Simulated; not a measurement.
A series in volume per atom on InSb

All results are calculated. Periodic Kohn-Sham DFT of a crystal at fixed atoms; pressure and stress are positive in compression; the energy is the free energy less that of spherical unpolarised free atoms; site moments are those in the method's own spheres, positive along +z.

Cell of the first row (space group Pmmn, No. 59):
```
CELL_PARAMETERS angstrom
5.24760 0.00000 0.00000
0.00000 5.59540 0.00000
0.00000 0.00000 3.00050
ATOMIC_POSITIONS crystal
In 0.00000 0.00000 0.00000
In 0.50000 0.50000 0.00000
Sb 0.50000 0.00000 0.83500
Sb 0.00000 0.50000 0.16500
```

Settings of every row: method frozen-core PAW; functional PBE; relativity scalar; k mesh 6x6x11; filling fermi-dirac; smearing width 0.08 eV; wave cutoff 420 eV; paw set soft_2.

Atom start moment: 0 on all atoms.

Limits: all rows lie far from zero pressure; no spin-orbit coupling on heavy atoms.

| row | volume per atom (Å³) | pressure (GPa) |
| --- | --- | --- |
| 1 | 22.025 | 26.367 |
| 2 | 22.494 | 23.241 |
| 3 | 22.963 | 20.416 |
| 4 | 23.197 | 19.107 |
| 5 | 23.431 | 17.861 |
| 6 | 23.666 | ? |
| 7 | 23.9 | 15.547 |
| 8 | 24.369 | 13.45 |
| 9 | 24.837 | 11.548 |

Question: what pressure should row 6 give?

Worked fit of pressure. Take u = (V_r/V)^(2/3) − 1 with V_r = 23.314 Å³ an atom, which is twice the finite (Eulerian) strain; such expansions in the strain, on which the Birch-Murnaghan equation of state is built, carry the rest volume and the bulk modulus. The shown rows have u = 0.03865, 0.02416, 0.01016, 0.00336, -0.00333, -0.01641, -0.02907, -0.04131. Least squares give pressure = 18.4773 + 185.945 × u + 456.37 × u² + 369 × u³ GPa; a parabola predicts inner rows, each left out in turn, worse (root mean square 0.0059 against 0.0021 GPa). The rows lie off it by 0.000, 0.000, 0.002, 0.000, -0.002, 0.000, 0.002, -0.001. The withheld row has u = -0.00994, so the fit gives 18.4773 + 185.945 × (-0.00994) + 456.37 × (-0.00994)² + 369 × (-0.00994)³ = 16.674 GPa.

The calculation gave 16.676 GPa. The fit lies 0.002 GPa (0.013 % of the column's range) below it; its largest miss of a shown row is 0.002 GPa.

Time and hardware: 9 timed runs behind this (inputs of 4 atoms) took 12 to 46 s of wall time each (median 20 s), on one thread of Arm Neoverse V1 or Intel Xeon Platinum 8488C (Sapphire Rapids). Launch command: `dft run input.yaml --threads 1 --pin off --max-ram 4096MiB --backend cpu --events-out ev --progress --plain --runs-dir out`. The hosts were shared, so the times are rough. The program was a development build.
